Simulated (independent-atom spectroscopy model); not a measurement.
Microprobe k-ratios of NbIr

Material: NbIr, density 15.11 g/cm³ (from a cell in the Crystallography Open Database). k-ratios are calculated against notional pure-element standards by Monte Carlo with 8000 tracks; absorption is included, secondary fluorescence is not, and H to Be give no line.

Input settings:

```yaml
task: "epma"
elements: ["Nb", "Ir"]
counts: [1, 1]
density: 15.11   # g/cm^3
beam_energy: 20.0   # keV
take_off_angle: 52.5   # deg
```

Beam 20 keV at normal incidence, take-off angle 52.5°.

| line | mass share (%) | k-ratio | k / mass fraction | escaping fraction | mean depth (nm) |
| --- | --- | --- | --- | --- | --- |
| Nb Lα | 32.6 | 0.245 | 0.75 | 0.55 | 190 |
| Ir Mα | 67.4 | 0.660 | 0.98 | 0.71 | 190 |

Run: 0.88 s of CPU time on 1 thread of Intel(R) Xeon(R) Processor @ 2.60GHz (shared host), peak memory 0.87 GiB. The time includes the standards where they had not yet been cached.
